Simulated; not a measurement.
**HBr: distorted cells**

All numbers below come from an electronic-structure code, DFT PBEsol, scalar-relativistic, plane waves, PAW.

Plane waves to 420 eV, a k mesh through Γ of 10×10×10 on the computed 2-atom cell and Gaussian smearing (0.02 eV); no spin polarisation.

Reference cell:

```
CELL_PARAMETERS angstrom
3.35378 0.00000 0.00000
1.67689 4.03881 0.00000
1.67689 0.00000 4.25440
ATOMIC_POSITIONS crystal
H 0.98347 0.00126 0.00347
Br 0.49296 0.99728 0.01125
```

Each variant moves atoms of this cell by the vectors given, if any (Å), and then applies a symmetric strain (tensor components, Cartesian axes). The reference cell isn't relaxed at this level. Energies are per atom at zero smearing, counted from the lowest variant. Pressure is positive in compression.

1. strain (xx yy zz yz xz xy, %) 2.83 -7.68 -0.20 0.83 -0.59 1.72; moves: H1 (-0.107, -0.201, 0.103); Br2 (0.107, 0.201, -0.103)
2. strain (xx yy zz yz xz xy, %) -1.18 -0.39 -0.01 0.30 -1.00 0.51; moves: H1 (0.099, -0.067, -0.220); Br2 (-0.099, 0.067, 0.220)
3. strain (xx yy zz yz xz xy, %) 2.83 -1.59 5.98 2.89 0.45 -3.35; moves: H1 (-0.035, -0.087, -0.034); Br2 (0.035, 0.087, 0.034)
4. strain (xx yy zz yz xz xy, %) 2.33 0.34 -1.66 -1.15 -1.29 1.40; moves: H1 (0.019, 0.004, 0.023); Br2 (-0.019, -0.004, -0.023)
5. strain (xx yy zz yz xz xy, %) 0.86 10.01 1.16 -2.97 1.00 1.88; moves: H1 (-0.146, -0.124, 0.160); Br2 (0.146, 0.124, -0.160)

| result | ΔE (meV/atom) | P (GPa) | largest force (eV/Å) | gap on mesh (eV) |
| --- | --- | --- | --- | --- |
| A | 0.0 | 0.05 | 0.73 | 3.34 |
| B | 175.5 | -1.57 | 0.08 | 1.31 |
| C | 13.1 | 2.38 | 1.03 | 4.42 |
| D | 125.0 | -1.47 | 1.21 | 1.84 |
| E | 26.8 | -0.09 | 0.79 | 3.36 |

**Question.** Which variant gave which result?

**Answer.** A is 1, B is 4, C is 5, D is 3, E is 2.

Each cell of HBr holds chains, and where no dispersion correction was added their binding is poorly described.

Run times: 5 timed runs behind this (PBEsol single point; inputs of 2 atoms) took 38 to 58 s of wall time each (median 51 s), on one thread (processor not recorded). Launch command: `dft run input.yaml --threads 1 --pin off --max-ram 1331MiB --backend cpu --events-out ev --progress --plain --runs-dir out`. The program was a development build.
